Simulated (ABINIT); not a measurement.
# SnS (P1) in ABINIT: convergence with smearing width

Aim: find how far smearing width must go before the results for SnS settle, at LDA. This setting moves, with any that are tied to it; all else stays.

All numbers are computed with ABINIT 10.8.3 (patched build); they aren't measurements. Logs are shortened: lines on timing, memory, paths and dates and some standing lists are left out, and cuts for length are marked. The log counts tension as positive stress, the text compression.

## Step 1: The cell of the first run

The typed cell holds 2 atoms: a = 4.101 Å, b = 4.101 Å, c = 4.101 Å, α = 60.00°, β = 60.00°, γ = 60.00°.

The cell isn't the ideal one: atoms moved at random, drawn with an rms of 0.05 Å.

## Step 2: With smearing width 0.272 eV

File run.abi:

```
pp_dirpath "./"
pseudos "Sn.upf, S.upf"

acell 7.7501813124 7.7501813124 7.7501813124
rprim
     0.0000000000     0.7071067812     0.7071067812
     0.7071067812     0.0000000000     0.7071067812
     0.7071067812     0.7071067812     0.0000000000
ntypat 2
znucl 50 16
natom 2
typat 1 2
xcart
     2.9075400000     2.9199027000     2.9292349000
     0.0324336000    -0.0127861000     0.0235973000 Angstrom
chkprim 0
chksymtnons 0
tolsym 1.0e-6

ecut 36.0

kptopt 1
ngkpt 5 5 5
nshiftk 1
shiftk 0.0 0.0 0.0

ixc 7

nband 14
occopt 7
tsmear 0.272 eV

nstep 100
tolvrs 1.0e-10

iomode 3
prtwf 0
prtden 0
prteig 0
prtebands 0
```

Potentials or basis: PseudoDojo NC SR LDA v0.4.1 standard.

Run with:

```
$ abinit run.abi > log 2>&1
```

run.abo:

```text
.Version 10.8.3 of ABINIT
 Symmetries : space group P1 (#  1); Bravais aP (primitive triclinic)
================================================================================
 Values of the parameters that define the memory need of the present run
     intxc =       0    ionmov =       0      iscf =       7    lmnmax =       6
     lnmax =       6     mgfft =      45  mpssoang =       3    mqgrid =    3001
     natom =       2  nloc_mem =       1    nspden =       1   nspinor =       1
    nsppol =       1      nsym =       1    n1xccc =    2501    ntypat =       2
    occopt =       7   xclevel =       1
       mpw =        3411          nfft =       91125          nkpt =          63
================================================================================
================================================================================

--------------------------------------------------------------------------------
------------- Echo of variables that govern the present computation ------------
--------------------------------------------------------------------------------
 -outvars: echo values of preprocessed input variables --------
            acell      7.7501813124E+00  7.7501813124E+00  7.7501813124E+00 Bohr
              amu      1.18710000E+02  3.20660000E+01
          chkprim           0
      chksymtnons           0
             ecut      3.60000000E+01 Hartree
                       outvar_i_n : Printing only first  50 k-points.
              ixc           7
                       outvar_i_n : Printing only first  50 k-points.
         kptrlatt        5    0    0      0    5    0      0    0    5
          kptrlen      3.87509066E+01
            natom           2
            nband          14
            ngfft          45      45      45
             nkpt          63
            nstep         100
             nsym           1
           ntypat           2
                       prtocc : prtvol=0, do not print more k-points.
           occopt           7
           prtden           0
        prtebands           0
           prteig           0
            prtwf           0
            rprim      0.0000000000E+00  7.0710678120E-01  7.0710678120E-01
                       7.0710678120E-01  0.0000000000E+00  7.0710678120E-01
                       7.0710678120E-01  7.0710678120E-01  0.0000000000E+00
          spgroup           1
           tolsym      1.00000000E-06
           tolvrs      1.00000000E-10
           tsmear      9.99581563E-03 Hartree
            typat      1  2
                       outvars : Printing only first  50 k-points.
           xangst      2.9075400000E+00  2.9199027000E+00  2.9292349000E+00
                       3.2433600000E-02 -1.2786100000E-02  2.3597300000E-02
            xcart      5.4944543001E+00  5.5178164173E+00  5.5354517195E+00
                       6.1290621277E-02 -2.4162227218E-02  4.4592434311E-02
             xred      5.0717200033E-01  5.0290900033E-01  4.9969100033E-01
                      -3.7280000025E-03  1.1865000008E-02 -6.8100000045E-04
            znucl       50.00000   16.00000

================================================================================

 chkinp: Checking input parameters for consistency.

================================================================================
== DATASET  1 ==================================================================

--- !DatasetInfo
iteration_state: {dtset: 1, }
dimensions: {natom: 2, nkpt: 63, mband: 14, nsppol: 1, nspinor: 1, nspden: 1, mpw: 3411, }
cutoff_energies: {ecut:  36.0, pawecutdg:  -1.0, }
electrons: {nelect:   2.00000000E+01, charge:   0.00000000E+00, occopt:   7.00000000E+00, tsmear:   9.99581563E-03, }
meta: {optdriver: 0, ionmov: 0, optcell: 0, iscf: 7, paral_kgb: 0, }
...

 Exchange-correlation functional for the present dataset will be:
  LDA: Perdew-Wang 92 LSD fit to Ceperley-Alder data - ixc=7
  J.P.Perdew and Y.Wang, PRB 45, 13244 (1992)

 Real(R)+Recip(G) space primitive vectors, cartesian coordinates (Bohr,Bohr^-1):
 R(1)=  0.0000000  5.4802058  5.4802058  G(1)= -0.0912375  0.0912375  0.0912375
 R(2)=  5.4802058  0.0000000  5.4802058  G(2)=  0.0912375 -0.0912375  0.0912375
[... 49 lines left out ...]
lattice_vectors:
- [  0.0000000,   5.4802058,   5.4802058, ]
- [  5.4802058,   0.0000000,   5.4802058, ]
- [  5.4802058,   5.4802058,   0.0000000, ]
lattice_lengths: [   7.75018,    7.75018,    7.75018, ]
lattice_angles: [ 60.000,  60.000,  60.000, ] # degrees, (23, 13, 12)
lattice_volume:   3.2917026E+02
convergence: {deltae: -7.049E-12, res2:  5.723E-11, residm:  3.666E-04, diffor: null, }
etotal    :  -8.96699860E+01
entropy   :   0.00000000E+00
fermie    :   1.99392866E-01
cartesian_stress_tensor: # hartree/bohr^3
- [  1.21640563E-04,   4.87594630E-07,   8.41571779E-08, ]
- [  4.87594630E-07,   1.21249054E-04,  -1.10445772E-07, ]
- [  8.41571779E-08,  -1.10445772E-07,   1.22152617E-04, ]
pressure_GPa:  -3.5800E+00
xred      :
- [  5.0717E-01,   5.0291E-01,   4.9969E-01, Sn]
- [ -3.7280E-03,   1.1865E-02,  -6.8100E-04,  S]
cartesian_forces: # hartree/bohr
- [ -1.58832721E-04,   2.07116596E-04,   3.63214734E-05, ]
- [  1.58832721E-04,  -2.07116596E-04,  -3.63214734E-05, ]
force_length_stats: {min:   2.63522991E-04, max:   2.63522991E-04, mean:   2.63522991E-04, }
...

 Integrated electronic density in atomic spheres:
 ------------------------------------------------
 Atom  Sphere_radius  Integrated_density
    1        2.00000         10.53421358
    2        2.00000          3.82409349
================================================================================

 ----iterations are completed or convergence reached----

 Mean square residual over all n,k,spin=   68.981E-08; max=  36.655E-05
 reduced coordinates (array xred) for    2 atoms
       0.507172000334      0.502909000331      0.499691000329
      -0.003728000002      0.011865000008     -0.000681000000
 rms dE/dt=  8.7570E-04; max dE/dt=  1.3337E-03; dE/dt below (all hartree)
    1      -0.001334432857      0.000671365713     -0.000264759528
    2       0.001333748566     -0.000671407974      0.000264451617

 cartesian coordinates (angstrom) at end:
    1      2.90754000000000     2.91990270000000     2.92923490000000
    2      0.03243360000000    -0.01278610000000     0.02359730000000

 cartesian forces (hartree/bohr) at end:
    1     -0.00015883272073     0.00020711659616     0.00003632147342
    2      0.00015883272073    -0.00020711659616    -0.00003632147342
 frms,max,avg= 1.5214507E-04 2.0711660E-04  -1.524E-08  4.334E-08  1.910E-08 h/b

 cartesian forces (eV/Angstrom) at end:
    1     -0.00816750688859     0.01065036359061     0.00186772525842
    2      0.00816750688859    -0.01065036359061    -0.00186772525842
 frms,max,avg= 7.8236141E-03 1.0650364E-02  -7.838E-07  2.228E-06  9.821E-07 e/A
 length scales=  7.750181312400  7.750181312400  7.750181312400 bohr
              =  4.101219328106  4.101219328106  4.101219328106 angstroms
 Fermi (or HOMO) energy (hartree) =   0.19939   Average Vxc (hartree)=  -0.37965
 Eigenvalues (hartree) for nkpt=  63  k points:
 kpt#   1, nband= 14, wtk=  0.00800, kpt=  0.0000  0.0000  0.0000 (reduced coord)
  -0.60252   -0.60251   -0.60251   -0.60237   -0.60237   -0.32502    0.00652    0.09443
   0.09459    0.09464    0.35999    0.36018    0.36085    0.40601
      occupation numbers for kpt#   1
   2.00000    2.00000    2.00000    2.00000    2.00000    2.00000    2.00000    2.00000
   2.00000    2.00000    0.00000    0.00000    0.00000    0.00000
 prteigrs : prtvol=0 or 1, do not print more k-points.

--- !EnergyTerms
iteration_state     : {dtset: 1, }
comment             : Components of total free energy in Hartree
kinetic             :  5.06510274608778E+01
hartree             :  1.97457209356869E+01
xc                  : -2.48391901073500E+01
Ewald energy        : -5.68724618707756E+01
psp_core            :  2.49884329895038E+00
local_psp           : -6.01124502312679E+01
non_local_psp       : -2.07414601648830E+01
internal            : -8.96699706787614E+01
'-kT*entropy'       : -1.52898044516871E-05
total_energy        : -8.96699859685658E+01
total_energy_eV     : -2.44004462286234E+03
band_energy         : -6.26542675448005E+00
...

 Cartesian components of stress tensor (hartree/bohr^3)
  sigma(1 1)=  1.21640563E-04  sigma(3 2)= -1.10445772E-07
  sigma(2 2)=  1.21249054E-04  sigma(3 1)=  8.41571779E-08
  sigma(3 3)=  1.22152617E-04  sigma(2 1)=  4.87594630E-07

-Cartesian components of stress tensor (GPa)         [Pressure= -3.5800E+00 GPa]
- sigma(1 1)=  3.57878893E+00  sigma(3 2)= -3.24942681E-03
- sigma(2 2)=  3.56727031E+00  sigma(3 1)=  2.47598966E-03
- sigma(3 3)=  3.59385406E+00  sigma(2 1)=  1.43455293E-02

== END DATASET(S) ==============================================================
================================================================================

 -outvars: echo values of variables after computation  --------
            acell      7.7501813124E+00  7.7501813124E+00  7.7501813124E+00 Bohr
           etotal     -8.9669985969E+01
            fcart     -1.5883272073E-04  2.0711659616E-04  3.6321473422E-05
                       1.5883272073E-04 -2.0711659616E-04 -3.6321473422E-05
            rprim      0.0000000000E+00  7.0710678120E-01  7.0710678120E-01
                       7.0710678120E-01  0.0000000000E+00  7.0710678120E-01
                       7.0710678120E-01  7.0710678120E-01  0.0000000000E+00
           strten      1.2164056349E-04  1.2124905350E-04  1.2215261663E-04
                      -1.1044577248E-07  8.4157177867E-08  4.8759463001E-07
           xangst      2.9075400000E+00  2.9199027000E+00  2.9292349000E+00
                       3.2433600000E-02 -1.2786100000E-02  2.3597300000E-02
             xred      5.0717200033E-01  5.0290900033E-01  4.9969100033E-01
                      -3.7280000025E-03  1.1865000008E-02 -6.8100000045E-04
 Calculation completed.
```

It took 89 s on 1 thread of Arm Neoverse V2, shared host; peak memory 0.11 GiB.

What came out:

- Free energy: -2440.0446 eV
- Pressure: -3.6 GPa
- Largest force: 0.014 eV/Å
- Band gap on the k mesh: 1.14 eV, direct
- Valence electrons inside the program's atomic spheres: Sn 10.53; S 3.82

## Step 3: With smearing width 0.2 eV

Edit run.abi of step 2 so:

```diff
@@ -30,3 +30,3 @@
 occopt 7
-tsmear 0.272 eV
+tsmear 0.2 eV
```

Potentials or basis: PseudoDojo NC SR LDA v0.4.1 standard.

Run with:

```
$ abinit run.abi > log 2>&1
```

It took 89 s on 1 thread of Arm Neoverse V2, shared host; peak memory 0.11 GiB.

It converged, with:

* Free energy: -2440.0446 eV
* Pressure: -3.6 GPa
* Largest force: 0.014 eV/Å
* Band gap on the k mesh: 1.14 eV, direct
* Valence electrons inside the program's atomic spheres: Sn 10.53; S 3.82

## Step 4: With smearing width 0.136 eV

Edit run.abi of step 3 so:

```diff
@@ -30,3 +30,3 @@
 occopt 7
-tsmear 0.2 eV
+tsmear 0.136 eV
```

Run with:

```
$ abinit run.abi > log 2>&1
```

It took 91 s on 1 thread of Arm Neoverse V2, shared host; peak memory 0.11 GiB.

It converged, with:

```yaml
Free_energy: -2440.0446 eV
Pressure: -3.6 GPa
Largest_force: 0.014 eV/Å
Band_gap_on_the_k_mesh: 1.14 eV, direct
Valence_electrons_inside_the_program's_atomic_spheres: Sn 10.53; S 3.82
```

## Step 5: With smearing width 0.1 eV

Edit run.abi of step 4 so:

```diff
@@ -30,3 +30,3 @@
 occopt 7
-tsmear 0.136 eV
+tsmear 0.1 eV
```

Run with:

```
$ abinit run.abi > log 2>&1
```

It took 90 s on 1 thread of Arm Neoverse V2, shared host; peak memory 0.11 GiB.

Results (log left out):

```yaml
Free_energy: -2440.0446 eV
Pressure: -3.6 GPa
Largest_force: 0.014 eV/Å
Band_gap_on_the_k_mesh: 1.14 eV, direct
Valence_electrons_inside_the_program's_atomic_spheres: Sn 10.53; S 3.82
```

## Step 6: With smearing width 0.05 eV

Edit run.abi of step 5 so:

```diff
@@ -30,3 +30,3 @@
 occopt 7
-tsmear 0.1 eV
+tsmear 0.05 eV
```

Potentials or basis: PseudoDojo NC SR LDA v0.4.1 standard.

Run with:

```
$ abinit run.abi > log 2>&1
```

Wall time 90 s (1 thread of Arm Neoverse V2, shared host); peak memory 0.11 GiB.

The run converged. Its results:

| Item | Value |
| --- | --- |
| Free energy | -2440.0446 eV |
| Pressure | -3.6 GPa |
| Largest force | 0.014 eV/Å |
| Band gap on the k mesh | 1.14 eV, direct |
| Valence electrons inside the program's atomic spheres | Sn 10.53; S 3.82 |

## Step 7: With smearing width 0.025 eV

Edit run.abi of step 6 so:

```diff
@@ -30,3 +30,3 @@
 occopt 7
-tsmear 0.05 eV
+tsmear 0.025 eV
```

Run with:

```
$ abinit run.abi > log 2>&1
```

Wall time 88 s (1 thread of Arm Neoverse V2, shared host); peak memory 0.11 GiB.

It converged, with:

- Free energy: -2440.0446 eV
- Pressure: -3.6 GPa
- Largest force: 0.014 eV/Å
- Band gap on the k mesh: 1.14 eV, direct
- Valence electrons inside the program's atomic spheres: Sn 10.53; S 3.82

## Step 8: With smearing width 0.01 eV

Edit run.abi of step 7 so:

```diff
@@ -30,3 +30,3 @@
 occopt 7
-tsmear 0.025 eV
+tsmear 0.01 eV
```

Run with:

```
$ abinit run.abi > log 2>&1
```

Wall time 90 s (1 thread of Arm Neoverse V2, shared host); peak memory 0.11 GiB.

It converged, with:

```
Free energy                                           : -2440.0446 eV
Pressure                                              : -3.6 GPa
Largest force                                         : 0.014 eV/Å
Band gap on the k mesh                                : 1.14 eV, direct
Valence electrons inside the program's atomic spheres : Sn 10.53; S 3.82
```

## Step 9: Summary

```
smearing width  energy less the tightest run, at zero smearing (meV/atom)  SCF cycles  CPU time (s)  peak memory (GiB)
      0.272 eV                                                       0.09          10            89               0.11
        0.2 eV                                                       0.00          10            89               0.11
      0.136 eV                                                       0.00          10            91               0.11
        0.1 eV                                                       0.00          10            90               0.11
       0.05 eV                                                       0.00          10            89               0.11
      0.025 eV                                                       0.00          10            88               0.11
       0.01 eV                                                       0.00          10            90               0.11
```

Against the tightest run, the energy stays within 1 meV/atom from 0.272 eV on. The tightest run that finished is the yardstick and may itself not be fully converged.

Caveats: spin-orbit coupling is left out, which moves the levels of the heavy elements; an odd mesh through Γ misses points on the zone boundary, where band edges often lie.
